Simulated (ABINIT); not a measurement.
# CrB2 (P6/mmm) in ABINIT: further runs, part 2 of 3

ABINIT 10.8.3 (patched build). The steps go on from the part before.

## (3) Hund's J by linear response, PBEsol+U, collinear spin, ferromagnetic start

Input file run.abi:

```
# Datasets
ndtset 3

# Pseudopotentials
pp_dirpath "./"
pseudos "Cr.GGA_PBE-JTH.xml, B.GGA_PBE-JTH.xml"

# Structure
structure "poscar:POSCAR"
natom 3

# Plane-wave basis
ecut 23.0
pawecutdg 45.0
pawxcdev 0
pawovlp 30

# k points
kptopt 2
ngkpt 5 5 4
nshiftk 1
shiftk 0.0 0.0 0.0

# Exchange and correlation
ixc -116133

# Bands and occupations
nband 15
occopt 3
tsmear 0.00183747

# Spin
nsppol 2
spinat
     0.0000000000     0.0000000000     3.0000000000
     0.0000000000     0.0000000000     0.0000000000
     0.0000000000     0.0000000000     0.0000000000
nsym 1

# DFT+U
usepawu 1
lpawu 2 -1
upawu 0.0 0.0 eV
jpawu 0.0 0.0 eV
dmatpuopt 2

# SCF cycle
nstep 120
tolvrs 1.0e-9

# Output
prteig 0
prtebands 0
prtden 0
prtwf 0

# Linear response
irdwfk 1
macro_uj 4
pawujat 1
pawujv1 -0.1 eV
pawujv2 0.05 eV
pawujv3 0.1 eV
```

Input file POSCAR:

```
CrB2
1.0
    2.9700000000      0.0000000000      0.0000000000
   -1.4850000000      2.5720954492      0.0000000000
    0.0000000000      0.0000000000      3.0700000000
Cr B
1 2
Direct
    0.0000000000      0.0000000000      0.0000000000  Cr
    0.6666666667      0.3333333333      0.5000000000  B
    0.3333333333      0.6666666667      0.5000000000  B
```

Input file gs.abi:

```
# Pseudopotentials
pp_dirpath "./"
pseudos "Cr.GGA_PBE-JTH.xml, B.GGA_PBE-JTH.xml"

# Structure
structure "poscar:POSCAR"
natom 3

# Plane-wave basis
ecut 23.0
pawecutdg 45.0
pawxcdev 0
pawovlp 30

# k points
kptopt 2
ngkpt 5 5 4
nshiftk 1
shiftk 0.0 0.0 0.0

# Exchange and correlation
ixc -116133

# Bands and occupations
nband 15
occopt 3
tsmear 0.00183747

# Spin
nsppol 2
spinat
     0.0000000000     0.0000000000     3.0000000000
     0.0000000000     0.0000000000     0.0000000000
     0.0000000000     0.0000000000     0.0000000000
nsym 1

# DFT+U
usepawu 1
lpawu 2 -1
upawu 0.0 0.0 eV
jpawu 0.0 0.0 eV
dmatpuopt 2

# SCF cycle
nstep 120
tolvrs 1.0e-9

# Output
prteig 0
prtebands 0
prtden 0
```

Potentials or basis: JTH PAW PBE v2.0.

Launch:

```bash
$ abinit gs.abi > log 2>&1
$ ln -s gso_WFK runi_DS1_WFK
$ ln -s gso_WFK runi_DS2_WFK
$ ln -s gso_WFK runi_DS3_WFK
$ abinit run.abi > log 2>&1
$ lruj runo_DS1_LRUJ.nc runo_DS2_LRUJ.nc runo_DS3_LRUJ.nc > lruj.log 2>&1
```

run.abo:

```text
.Version 10.8.3 of ABINIT
 DATASET    1 : space group P1 (#  1); Bravais aP (primitive triclinic)
================================================================================
 Values of the parameters that define the memory need for DATASET  1.
     intxc =       0    ionmov =       0      iscf =      17    lmnmax =      18
     lnmax =       6     mgfft =      27  mpssoang =       3    mqgrid =    3001
     natom =       3  nloc_mem =       2    nspden =       2   nspinor =       1
    nsppol =       2      nsym =       1    n1xccc =       1    ntypat =       2
    occopt =       3   xclevel =       2
       mpw =         844          nfft =       19683          nkpt =          51
 PAW method is used; the additional fine FFT grid is defined by:
   mgfftf=        36    nfftf =     46656
================================================================================
================================================================================
[... 15 lines left out ...]
 DATASET    3 : space group P1 (#  1); Bravais aP (primitive triclinic)
================================================================================
 Values of the parameters that define the memory need for DATASET  3.
     intxc =       0    ionmov =       0      iscf =      17    lmnmax =      18
     lnmax =       6     mgfft =      27  mpssoang =       3    mqgrid =    3001
     natom =       3  nloc_mem =       2    nspden =       2   nspinor =       1
    nsppol =       2      nsym =       1    n1xccc =       1    ntypat =       2
    occopt =       3   xclevel =       2
       mpw =         844          nfft =       19683          nkpt =          51
 PAW method is used; the additional fine FFT grid is defined by:
   mgfftf=        36    nfftf =     46656
================================================================================
================================================================================

--------------------------------------------------------------------------------
------------- Echo of variables that govern the present computation ------------
--------------------------------------------------------------------------------
 -outvars: echo values of preprocessed input variables --------
            acell      1.0000000000E+00  1.0000000000E+00  1.0000000000E+00 Bohr
              amu      5.19961000E+01  1.08110000E+01
         atvshift1      -0.00367   -0.00367   -0.00367   -0.00367   -0.00367
                         0.00367    0.00367    0.00367    0.00367    0.00367
                         0.00000    0.00000    0.00000    0.00000    0.00000
                         0.00000    0.00000    0.00000    0.00000    0.00000
[... 273 lines left out ...]
 Spheres core radius: rc_sph= 1.70616958
 Shapefunction is SIN type: shapef(r)=[sin(pi*r/rshp)/(pi*r/rshp)]**2
 Radius for shape functions =  1.40269776
 Compensation charge density is not taken into account in XC energy/potential

   7.08073037E+02                                ecore*ucvol(ha*bohr**3)
--------------------------------------------------------------------------------

-inwffil : will read wavefunctions from disk file runi_DS1_WFK

 ******************************************
 DFT+U Method used: FLL
 ******************************************
[... 786 lines left out ...]
-Cartesian components of stress tensor (GPa)         [Pressure= -1.3641E+01 GPa]
- sigma(1 1)=  1.15675372E+01  sigma(3 2)= -5.83111867E-08
- sigma(2 2)=  1.15675336E+01  sigma(3 1)=  2.32217552E-07
- sigma(3 3)=  1.77878062E+01  sigma(2 1)=  2.13142869E-07

== END DATASET(S) ==============================================================
================================================================================

 -outvars: echo values of variables after computation  --------
            acell      1.0000000000E+00  1.0000000000E+00  1.0000000000E+00 Bohr
           etotal1    -9.3107741644E+01
           etotal2    -9.3101225116E+01
           etotal3    -9.3099955678E+01
            fcart1     4.0511514243E-10 -4.3979607597E-09  2.2187150243E-09
                      -8.1183240883E-10  2.3729009126E-09 -1.0583619784E-09
                       4.0671726639E-10  2.0250598471E-09 -1.1603530459E-09
            fcart2    -5.6823780443E-08  1.1855519121E-09  3.9030752559E-10
                       2.8193066714E-08 -2.0344643046E-09  5.8110333917E-11
                       2.8630713729E-08  8.4891239252E-10 -4.4841785950E-10
            fcart3    -1.2771152081E-09  1.7079198855E-09 -2.7321272171E-10
                       4.7448871885E-10 -4.1604200829E-10  2.6673702697E-10
                       8.0262648929E-10 -1.2918778772E-09  6.4756947394E-12
            rprim      5.6124865939E+00  0.0000000000E+00  0.0000000000E+00
                      -2.8062432970E+00  4.8605559687E+00  0.0000000000E+00
                       0.0000000000E+00  0.0000000000E+00  5.8014592065E+00
           strten1     1.6420704207E-04  1.6420715800E-04  4.0363195707E-04
                       1.8749434753E-11 -3.2777677279E-12  4.5645150036E-11
           strten2     3.7565455900E-04  3.7565475173E-04  5.8704855718E-04
                       8.3776680689E-10 -4.0363744678E-10  2.4579780533E-10
           strten3     3.9317259809E-04  3.9317247405E-04  6.0459524363E-04
                      -1.9819569508E-12  7.8929141586E-12  7.2445788826E-12
           xangst      0.0000000000E+00  0.0000000000E+00  0.0000000000E+00
                       1.4850000001E+00  8.5736514965E-01  1.5350000000E+00
                      -1.4849999944E-10  1.7147302996E+00  1.5350000000E+00
             xred      0.0000000000E+00  0.0000000000E+00  0.0000000000E+00
                       6.6666666670E-01  3.3333333330E-01  5.0000000000E-01
                       3.3333333330E-01  6.6666666670E-01  5.0000000000E-01
 Calculation completed.
```

gs.abo:

```text
.Version 10.8.3 of ABINIT
 Symmetries : space group P1 (#  1); Bravais aP (primitive triclinic)
================================================================================
 Values of the parameters that define the memory need of the present run
     intxc =       0    ionmov =       0      iscf =      17    lmnmax =      18
[... 494 lines left out ...]
           xangst      0.0000000000E+00  0.0000000000E+00  0.0000000000E+00
                       1.4850000001E+00  8.5736514965E-01  1.5350000000E+00
                      -1.4849999944E-10  1.7147302996E+00  1.5350000000E+00
             xred      0.0000000000E+00  0.0000000000E+00  0.0000000000E+00
                       6.6666666670E-01  3.3333333330E-01  5.0000000000E-01
                       3.3333333330E-01  6.6666666670E-01  5.0000000000E-01
 Calculation completed.
```

lruj.log:

```text
.Version 10.8.3 of LRUJ
--------------------------------------------------------|---------------------------------------
 Linear:        -1.3222947    -5.1228647     0.5610578  |    0.0102586    0.0943160    0.0068804
 Quadratic:     -1.3080688    -4.9974492     0.5643837  |    0.0011624    0.0286577    0.0013335
*************************************************************************************************
*************************************************************************************************
```

Wall time 6.2 min (1 thread of Arm Neoverse V1, shared host); peak memory 0.16 GiB.

Results:

```yaml
Free_energy: -2533.4559 eV
Pressure: -12.6 GPa
Band_gap_on_the_k_mesh: none (metal or under the smearing width)
Net_moment: 0.96 μB per cell
Site_moments: Cr +0.93; B -0.01 μB
Hund's_J_from_linear_response: 0.56 eV
```

Eigenvalues of the final occupation matrices:
```csv
site,spin,trace,eigenvalues
atom 1,1,2.36,0.39 0.39 0.45 0.45 0.67
atom 1,2,1.44,0.20 0.31 0.31 0.31 0.31
```

Caveat: the k mesh is coarse (spacing up to 0.51 Å⁻¹), so the values aren't converged; the shifted atom has its images in every cell, so this scalar value isn't converged in cell size and belongs to these projectors alone; the PAW data sets were made with another functional, which shifts forces and pressure a little; a cell with one magnetic atom can't hold antiferromagnetic order, which such compounds often take; the U is typed as a test and isn't derived for this compound; the atomic spheres overlap. The state reached can hang on the start; a lower one may exist.

## (4) Optical spectrum, LDA, collinear spin, ferromagnetic start

Input file run.abi:

```
# Datasets
ndtset 3

# Pseudopotentials
pp_dirpath "./"
pseudos "Cr.upf, B.upf"

# Structure
acell 3*1.0 Angstrom
rprim
     2.9700000000     0.0000000000     0.0000000000
    -1.4850000000     2.5720954492     0.0000000000
     0.0000000000     0.0000000000     3.0700000000
ntypat 2
znucl 24 5
natom 3
typat 1 2 2
xred
            0.0            0.0            0.0
            2/3            1/3            1/2
            1/3            2/3            1/2

# Plane-wave basis
ecut 1088.455450 eV

# k points
ngkpt 12 12 10
nshiftk 1
shiftk 0.0 0.0 0.5
istwfk *1

# Exchange and correlation
ixc 7

# Bands and occupations
occopt 3
tsmear 0.00183747

# Spin
nsppol 2
spinat
     0.0000000000     0.0000000000     3.0000000000
     0.0000000000     0.0000000000     0.0000000000
     0.0000000000     0.0000000000     0.0000000000

# SCF cycle
nstep 80

# Output
iomode 3
prteig 0
prtebands 0

# Dataset 1: ground state
nband1 15
tolvrs1 1.0e-12
prtden1 1
prtwf1 0
kptopt1 1

# Dataset 2: empty bands at fixed density
iscf2 -3
getden2 1
nband2 26
nbdbuf2 4
tolwfr2 1.0e-12
nstep2 120
prtden2 0
kptopt2 1

# Dataset 3: wave functions and velocity matrix elements in the full zone
optdriver3 8
wfk_task3 "wfk_optics_fullbz"
getwfk3 2
nband3 22
kptopt3 1
prtevk3 1
inclvkb3 2
```

Input file optic.abi:

```
&FILES
 ddkfile_1 = 'runo_DS3_1_EVK.nc',
 ddkfile_2 = 'runo_DS3_2_EVK.nc',
 ddkfile_3 = 'runo_DS3_3_EVK.nc',
 wfkfile = 'runo_DS3_WFK.nc'
/
&PARAMETERS
 broadening = 0.001837,
 domega = 0.002,
 maxomega = 0.8,
 scissor = 0.000000,
 tolerance = 0.002
/
&COMPUTATIONS
 num_lin_comp = 2,
 lin_comp = 11,33,
 num_nonlin_comp = 0
/
```

Potentials or basis: PseudoDojo NC SR LDA v0.4.1 standard.

Launch:

```bash
$ abinit run.abi > log 2>&1
$ optic optic.abi > optic.log 2>&1
```

run.abo:

```text
.Version 10.8.3 of ABINIT
 DATASET    1 : space group P6/m m m (#191); Bravais hP (primitive hexag.)
================================================================================
 Values of the parameters that define the memory need for DATASET  1.
     intxc =       0    ionmov =       0      iscf =       7    lmnmax =       6
     lnmax =       6     mgfft =      36  mpssoang =       3    mqgrid =    3001
     natom =       3  nloc_mem =       1    nspden =       2   nspinor =       1
    nsppol =       2      nsym =      24    n1xccc =    2501    ntypat =       2
    occopt =       3   xclevel =       1
       mpw =        1934          nfft =       36864          nkpt =          95
================================================================================
================================================================================
[... 13 lines left out ...]
 DATASET    3 : space group P6/m m m (#191); Bravais hP (primitive hexag.)
================================================================================
 Values of the parameters that define the memory need for DATASET  3.
     intxc =       0    ionmov =       0      iscf =       7    lmnmax =       6
     lnmax =       6     mgfft =      36  mpssoang =       3    mqgrid =    3001
     natom =       3  nloc_mem =       1    nspden =       2   nspinor =       1
    nsppol =       2      nsym =      24    n1xccc =    2501    ntypat =       2
    occopt =       3   xclevel =       1
       mpw =        1934          nfft =       36864          nkpt =          95
================================================================================
================================================================================

--------------------------------------------------------------------------------
------------- Echo of variables that govern the present computation ------------
--------------------------------------------------------------------------------
 -outvars: echo values of preprocessed input variables --------
            acell      1.8897261259E+00  1.8897261259E+00  1.8897261259E+00 Bohr
              amu      5.19961000E+01  1.08110000E+01
             ecut      4.00000000E+01 Hartree
           getden1          0
           getden2          1
           getden3          0
           getwfk1          0
           getwfk2          0
           getwfk3          2
             iscf1          7
             iscf2         -3
             iscf3          7
              ixc           7
[... 1041 lines left out ...]
internal            : -9.48906551291735E+01
'-kT*entropy'       : -6.85235688604599E-04
total_energy_dc     : -9.48913403648621E+01
...

================================================================================
== DATASET  3 ==================================================================

--- !DatasetInfo
iteration_state: {dtset: 3, }
dimensions: {natom: 3, nkpt: 95, mband: 22, nsppol: 2, nspinor: 1, nspden: 2, mpw: 1934, }
cutoff_energies: {ecut:  40.0, pawecutdg:  -1.0, }
electrons: {nelect:   2.00000000E+01, charge:   0.00000000E+00, occopt:   3.00000000E+00, tsmear:   1.83747000E-03, }
meta: {optdriver: 8, wfk_task: 7, }
...

 mkfilename : getwfk/=0, take file _WFK from output of DATASET   2.

 Exchange-correlation functional for the present dataset will be:
  LDA: Perdew-Wang 92 LSD fit to Ceperley-Alder data - ixc=7
  J.P.Perdew and Y.Wang, PRB 45, 13244 (1992)

--------------------------------------------------------------------------------

 Computation of velocity matrix elements (DDK)

 Parameters extracted from the Abinit header:
    ecut:     40.0
    nkpt:    1440
    mband:   26
    nsppol:  2
    nspinor: 1
    useylm:  0
    inclvkb: 2
    bmin: 1, bmax: 26
    Computing diagonal and off-diagonal matrix elements
    Between band index bmin: 1, bmax: 26

== END DATASET(S) ==============================================================
================================================================================

 -outvars: echo values of variables after computation  --------
            acell      1.8897261259E+00  1.8897261259E+00  1.8897261259E+00 Bohr
           etotal1    -9.4891340365E+01
           etotal2    -9.4891340365E+01
           etotal3     0.0000000000E+00
            fcart1    -0.0000000000E+00 -0.0000000000E+00 -0.0000000000E+00
                      -4.7975976033E-29 -5.5397885355E-29 -0.0000000000E+00
                       4.7975976033E-29  5.5397885355E-29 -0.0000000000E+00
            fcart3     0.0000000000E+00  0.0000000000E+00  0.0000000000E+00
                       0.0000000000E+00  0.0000000000E+00  0.0000000000E+00
                       0.0000000000E+00  0.0000000000E+00  0.0000000000E+00
            rprim      2.9700000000E+00  0.0000000000E+00  0.0000000000E+00
                      -1.4850000000E+00  2.5720954492E+00  0.0000000000E+00
                       0.0000000000E+00  0.0000000000E+00  3.0700000000E+00
           strten1     6.3061896921E-04  6.3061896981E-04  7.6065594568E-04
                       0.0000000000E+00  0.0000000000E+00  0.0000000000E+00
           strten3     0.0000000000E+00  0.0000000000E+00  0.0000000000E+00
                       0.0000000000E+00  0.0000000000E+00  0.0000000000E+00
           xangst      0.0000000000E+00  0.0000000000E+00  0.0000000000E+00
                       1.4850000000E+00  8.5736514973E-01  1.5350000000E+00
                      -1.5789058169E-17  1.7147302995E+00  1.5350000000E+00
             xred      0.0000000000E+00  0.0000000000E+00  0.0000000000E+00
                       6.6666666667E-01  3.3333333333E-01  5.0000000000E-01
                       3.3333333333E-01  6.6666666667E-01  5.0000000000E-01
 Calculation completed.
```

optic_0001_0001-linopt.out:

```text
#calculated the component:  1  1  of dielectric function
 #broadening:    0.000000E+00    1.837000E-03
 #scissors shift:    0.000000E+00
 #energy window:    1.040511E+02eV    3.823808E+00Ha
 # Energy(eV)         Im(eps(w))         Spin up       Spin down
    2.721139E-01    4.799338E+01    4.396846E+01    4.024921E+00
    8.163416E-01    4.968702E+01    1.124105E+01    3.844597E+01
    1.360569E+00    2.081184E+01    1.377508E+01    7.036759E+00
    1.904797E+00    1.481026E+01    5.827030E+00    8.983231E+00
[... 207 lines left out ...]
    2.993252E+00    3.577316E-01
[... 32 lines left out ...]
    2.095277E+01    5.091187E-01
    2.149700E+01    3.267358E-01
 # Energy(eV)         absorption coeff (in 10^6 m-1) = omega Im(eps) / c n(eps)
    1.632683E-01    5.899791E+00
    7.074960E-01    2.032114E+01
    1.251724E+00    3.608942E+01
    1.795951E+00    3.383419E+01
    2.340179E+00    5.403011E+01
    2.884407E+00    4.852237E+01
[... 32 lines left out ...]
    2.084392E+01    1.698560E+02
    2.138815E+01    1.429396E+02
```

Wall time 6.9 min (1 thread of Arm Neoverse V2, shared host); peak memory 2.5 GiB.

Results:

| Quantity | Value |
| --- | --- |
| Free energy | -2582.1249 eV |
| Net moment | 1.07 μB per cell |
| Site moments | Cr +1.01; B -0.01 μB |

Dielectric function (mean over the directions given):
```csv
energy (eV),real part,imaginary part
0.33,49.95,43.44
0.76,39.08,37.33
1.31,-3.87,30.34
1.74,4.48,14.23
2.29,6.18,15.66
2.83,2.52,10.04
3.27,3.99,9.85
3.81,4.60,7.86
4.25,3.61,9.40
4.79,3.88,9.93
5.33,2.63,8.02
5.77,3.43,6.83
6.31,3.23,8.05
6.75,3.89,7.35
7.29,3.03,11.27
7.84,-3.03,10.47
8.27,-4.33,6.89
8.82,-2.65,4.19
9.36,-0.51,3.45
9.80,0.16,3.94
10.34,-0.64,4.52
10.78,-0.26,4.68
11.32,-0.94,5.92
11.86,0.13,6.57
12.30,-4.89,6.80
12.84,-4.33,3.65
13.28,-2.46,2.46
13.82,-1.29,3.61
14.37,-2.02,2.51
14.80,-2.30,2.15
15.35,-1.46,1.21
15.89,-1.38,0.83
16.33,-1.31,1.00
16.87,-0.84,1.47
17.31,-1.02,1.04
17.85,-1.13,0.67
18.39,-0.86,0.87
18.83,-0.72,0.59
19.38,-0.54,0.61
19.92,-0.52,0.79
```

Caveat: the cutoff is too short for stress, so the log's stress isn't used; the intraband (Drude) term is left out; spectra need much finer meshes, so this one isn't converged; independent-particle spectra lack excitons; a cell with one magnetic atom can't hold antiferromagnetic order, which such compounds often take.

(Part 2 of 3 ends here.)
